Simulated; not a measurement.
AlBiO3 (R3c) from a database of computed structures: a single-point calculation (PBE+SOC). The cell was relaxed beforehand with r2SCAN.

```yaml
crystal:
  lattice:
    - [2.6861842833, 1.5508692191, 4.4521963244]
    - [-2.6861842833, 1.5508692191, 4.4521963244]
    - [0.0, -3.1017384381, 4.4521963244]
  atoms:
    - { symbol: Al, position: [0.278429163, 0.278429163, 0.278429163] }
    - { symbol: Al, position: [0.778429163, 0.778429163, 0.778429163] }
    - { symbol: Bi, position: [0.002558899, 0.002558899, 0.002558899] }
    - { symbol: Bi, position: [0.502558899, 0.502558899, 0.502558899] }
    - { symbol: O, position: [0.5520011408, 0.0723177463, 0.9981950509] }
    - { symbol: O, position: [0.0520011408, 0.4981950509, 0.5723177463] }
    - { symbol: O, position: [0.9981950509, 0.5520011408, 0.0723177463] }
    - { symbol: O, position: [0.4981950509, 0.5723177463, 0.0520011408] }
    - { symbol: O, position: [0.5723177463, 0.0520011408, 0.4981950509] }
    - { symbol: O, position: [0.0723177463, 0.9981950509, 0.5520011408] }
kpoints:
  mp_grid: { grid: [6, 6, 6] }
  band_path:
    path:
      - [0.0, 0.0, 0.0]
      - [-0.5, -0.5, -0.5]
      - [-0.5, -0.2475595807, -0.7524404193]
      - [-0.2475595807, 0.2475595807, -0.5]
      - [0.0, 0.0, -0.5]
      - [0.0, 0.3737797903, -0.3737797903]
      - [-0.3737797903, 0.0, -0.6262202097]
      - [-0.5, 0.0, -0.5]
      - [0.104167, 0.40625, 0.40625]
      - [0.0, 0.5, 0.5]
    npoints: 1
hamiltonian:
  xc: pbe
scf:
  occupations: { method: fixed }
  n_extra_bands: 12
magnetization:
  noncollinear: true
  spin_orbit: true
output:
  forces: true
  stress: true
  eigenvalues: true
```

In the abridged output below, numbers in square brackets stand for lines, or ends of lines, that were taken out.
```
Pseudopotential: Al, paw_fr, valence charge 3, recommended cutoff 420 eV (normal)
Pseudopotential: Bi, paw_fr, valence charge 15, recommended cutoff 420 eV (normal)
Pseudopotential: O, paw_fr, valence charge 6, recommended cutoff 420 eV (normal)
Functional definition: PBE
Crystal: 10 atoms, lattice volume = 111.285 Å³
Basis set: ecut = 420 eV, 2151 PW (Γ)
Bands: 84, of which v1, the nominal top of the filled ones, is band 72 counted from 1 (71 counted from 0)
Symmetry: 6 space group operations + 6 with time reversal
Magnetic group: BNS 161.70 (UNI 1300)
k-points: 32 of 216 (time reversal used)
Projection manifold: j_resolved (fully-relativistic pseudo-atomic orbitals)
SCF 1 converged in 8 iterations: F = -29361.141101 eV  dr2 = 1.54e-8
NSCF: frozen V_eff on 10 k-points
Free energy (F): -29361.141101 eV
Fermi energy:    10.657824 eV
--- Forces (eV/Å), atoms counted from 1 ---
[1]
--- Stress (GPa, compression-positive) ---
[2]
--- Band table (eV; the first three rows and the last of 32) ---
  k-point 0: bands = […, 9.6450, 9.6450, 10.3202, 10.3202, 10.3355, 10.3355, 10.5631, 10.5631, 15.2968, 15.2968, 16.0176, 16.0176, 17.3715, 17.3715, …]
  k-point 1: bands = […, 9.6285, 9.6406, 10.1918, 10.2132, 10.2436, 10.2488, 10.5732, 10.5882, 15.0095, 15.0685, 15.5727, 15.8294, 17.0968, 17.1559, …]
  k-point 2: bands = […, 9.7062, 9.7107, 9.9250, 9.9579, 10.0151, 10.0235, 10.5081, 10.5327, 14.2972, 14.4289, 14.6451, 14.8951, 16.5748, 16.5906, …]
  k-point 31: bands = […, 9.6901, 9.6901, 9.7020, 9.7020, 10.4008, 10.4008, 10.4008, 10.4008, 14.0083, 14.0083, 14.0083, 14.0083, 16.3808, 16.3808, …]
```

Question: What stood in the gaps? They hold the forces, the stress.

Answer:
```
[1]
  atom   1  Al      0.00000      0.00000      0.03752
  atom   2  Al      0.00000      0.00000      0.03752
  atom   3  Bi      0.00000      0.00000      0.29898
  atom   4  Bi      0.00000      0.00000      0.29898
  atom   5  O     -0.04637    -0.03293    -0.11215
  atom   6  O     -0.05170    -0.02369    -0.11215
  atom   7  O       0.05170    -0.02369    -0.11215
  atom   8  O       0.00533      0.05662    -0.11215
  atom   9  O       0.04637    -0.03293    -0.11215
  atom  10  O     -0.00533      0.05662    -0.11215
[2]
        6.017841       0.000000       0.000000
        0.000000       6.017841       0.000000
        0.000000       0.000000       6.292746
  P = ⅓ Tr σ = 6.1095 GPa (61.095 kbar)
```

With PBE+SOC the valence top lies at k = (0.104, 0.406, 0.406) and the conduction bottom at F, 2.61 eV higher; the smallest vertical gap, at F, is 2.71 eV. The mean pressure at these positions is +6.11 GPa, compression counted positive. The largest force is 0.30 eV/Å.

Command: `dft run input.yaml --threads 4 --pin off --max-ram 6451MiB --backend cpu --events-out ev --progress --plain --runs-dir out`. Wall time 60 s on 4 threads of Intel(R) Xeon(R) Processor @ 2.50GHz (Skylake/Cascade Lake), on a shared host; peak host memory 1.4 GiB.

Calculated for a static, non-magnetic cell.
